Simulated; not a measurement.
## Equation of state of HfOs

```
CELL_PARAMETERS angstrom
3.24347 0.00000 0.00000
0.00000 3.24347 0.00000
0.00000 0.00000 3.24347
ATOMIC_POSITIONS crystal
Hf 0.00000 0.00000 0.00000
Os 0.50000 0.50000 0.50000
```

Structure from Materials Project entry mp-11452 (possibly hypothetical), not relaxed further.

No spin–orbit coupling, which matters for the heavy atoms here.

All numbers are computed: DFT, PBE, all-electron LAPW, scalar-relativistic; DFT, PBE, PAW with the program's default frozen-core files, scalar-relativistic.

For LAPW: a Γ-centred 10×10×10 k mesh, Fermi–Dirac smearing of 0.08 eV, basis error target 0.25 meV/atom, no spin polarisation. PAW takes a cutoff of 420 eV at this cell. The runs share mesh, smearing and spin set-up. Plane-wave (PAW) pressures include the program's estimate of the Pulay term.

The cell above is scaled evenly, with fractional coordinates and shape held.

```tsv
V/V(cell)	V (Å³/atom)	P, LAPW (GPa)	P, PAW (GPa)	free energy over the lowest listed, PAW (meV/atom)
0.9405	16.046	19.67	19.67	72.5
0.9800	16.720	8.29	8.27	14.6
1.0000	17.061	3.37	3.35	2.3
1.0200	17.402	-1.08	-1.09	0.0
1.0600	18.084	-8.72	-8.74	21.5
```

Problem. What do Birch–Murnaghan fits to the pressures give?

Solution. LAPW: V0 = 17.32 Å³/atom, B0 = 220 GPa, B0′ = 4.2; PAW: V0 = 17.31 Å³/atom, B0 = 220 GPa, B0′ = 4.2.

PAW's V0 lies -0.01 % from the all-electron value and its B0 0.1 %. Symmetry fixes shape and coordinates here, so this is the relaxed modulus.

Time and hardware: 10 timed runs behind this (inputs of 2 atoms) needed 4.5 to 55 s of wall time each (median 23 s), on one thread (processor not recorded). Launch command: `dft run input.yaml --threads 1 --pin off --max-ram 2048MiB --backend cpu --events-out ev --progress --plain --runs-dir out`. The program was a development build.
